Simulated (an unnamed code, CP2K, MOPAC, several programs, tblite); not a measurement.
## TaNO (P2_1/c) from semi-empirical methods to plane-wave DFT

TaNO (started from an entry of an open crystallographic database), relaxed with r2SCAN in the unnamed code, was computed with several methods. It is monoclinic, P2_1/c (No. 14); a = 4.971 Å, b = 5.035 Å, c = 5.186 Å, β = 99.6° in the conventional setting, 10.66 Å³ an atom. Ta is surrounded by 3 O at 2.01–2.16 Å and 4 N at 2.05–2.17 Å; N is surrounded by 4 Ta at 2.05–2.17 Å; O is surrounded by 3 Ta at 2.01–2.16 Å. (Simulation; spin polarisation is off.)

Space group P2_1/c (No. 14). a = 4.971 Å, b = 5.035 Å, c = 5.186 Å, α = 90.00°, β = 99.64°, γ = 90.00°
```json
{"atom": "Ta", "site": "4e", "symmetry": "1", "x": "0.2930", "y": "0.0453", "z": "0.2161"}
{"atom": "N", "site": "4e", "symmetry": "1", "x": "0.4443", "y": "0.7560", "z": "0.4789"}
{"atom": "O", "site": "4e", "symmetry": "1", "x": "0.0621", "y": "0.3258", "z": "0.3469"}
```

Gaps and times are for a single point on this cell; volume and bulk modulus come from each method's own relaxation or energy curve at fixed shape, which is too stiff where a cell has free coordinates or axes. Times are rough, from shared hosts (Arm Neoverse V1), and each method has its own mesh and cell size. A double dagger marks a value from a curve with shape and coordinates held. PM7 (MOPAC), GFN1-xTB (tblite) treat a cluster of cells at its zone centre, which samples few k points: where these miss a band edge, the gap comes out too large for that reason alone. Gaps from k meshes are read at a limited set of points (mesh, symmetry points, PBE's band edges), so each method's own least gap may be somewhat smaller. xTB and the PM methods were fitted mostly to molecules, and can miss a solid's gap by electronvolts. Minimal bases can be far off for gaps. d marks a direct gap, i an indirect one (no mark: not told apart), a dash a value that wasn't computed or didn't pass its checks.

```tsv
method	kind	gap (eV)	own volume (Å³/atom)	bulk modulus (GPa)	atoms computed	processor time
light PBE (260 eV and a coarse mesh)	light plane-wave	1.94 i	–	–	12	3.5 s
GFN1-xTB (tblite)	tight binding	0.77	10.90‡	129‡	96	–
PBE/SZV (CP2K)	small basis	1.21 i	10.80‡	300‡	12	–
PBE	semilocal	1.98 i	10.86	296‡	12	43 s
r2SCAN	semilocal	2.35 i	10.66	322‡	12	110 s
PM7 (MOPAC)	semi-empirical	3.41	–	–	96	–
PBE/DZVP (CP2K)	small basis	2.00 i	10.69‡	299‡	12	–
```

Against r2SCAN (2.35 eV) and with closed or daggered gaps left aside, the nearest gap at the points sampled is that of PBE/DZVP (CP2K) (-0.35 eV) and the farthest that of GFN1-xTB (tblite) (-1.58 eV). r2SCAN is only a yardstick of convenience: semilocal gaps usually lie below measured ones, which GLLB-SC and hybrids aim to mend.

Volumes against r2SCAN's: PBE +1.9 %.

Runs without a result: GFN2-xTB (tblite) (single point), GLLB-SC (GPAW) (single point).

No spin-orbit coupling is included; it can move band edges with weight on the heavy atoms by tenths of an eV.
